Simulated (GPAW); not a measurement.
The system is TaNi3.

```
CELL_PARAMETERS angstrom
-1.81350 1.81350 3.72750
1.81350 -1.81350 3.72750
1.81350 1.81350 -3.72750
ATOMIC_POSITIONS crystal
Ta 0.00000 0.00000 0.00000
Ni 0.50000 0.50000 0.00000
Ni 0.25000 0.75000 0.50000
Ni 0.75000 0.25000 0.50000
```

Base run:

- Program: GPAW 26.7.0
- Functional: LDA
- Potentials or basis: the program's PAW data sets (release 1.2.1) made for this functional
- Cutoff: 600 eV
- Basis: pw
- k mesh: 7 × 7 × 7
- Occupations: fermi-dirac, width 0.05 eV
- Spin: collinear spin, ferromagnetic start
- Starting moments: [0.0, 1.0, 1.0, 1.0] μB

Its results: pressure -12.6 GPa; net moment 0.00 μB per cell.

Task: The run is repeated on the same cell with these changes: functional from LDA to PBEsol; potentials or basis from the program's PAW data sets (release 1.2.1) made for this functional to PAW data sets generated in the run's folder for this functional. What comes out?

Result: Pressure -5.0 GPa; net moment 0.00 μB per cell.

Caveats: the stock nickel data set gives pressures a few GPa off other programs.

Wall-clock times with 4 atoms in the input: LDA band structure, 7.7 min; PBEsol band structure, 8.2 min. They ran on one thread of Arm Neoverse V2. Each time covers all that its run computed. The hosts were shared, so the times are rough.
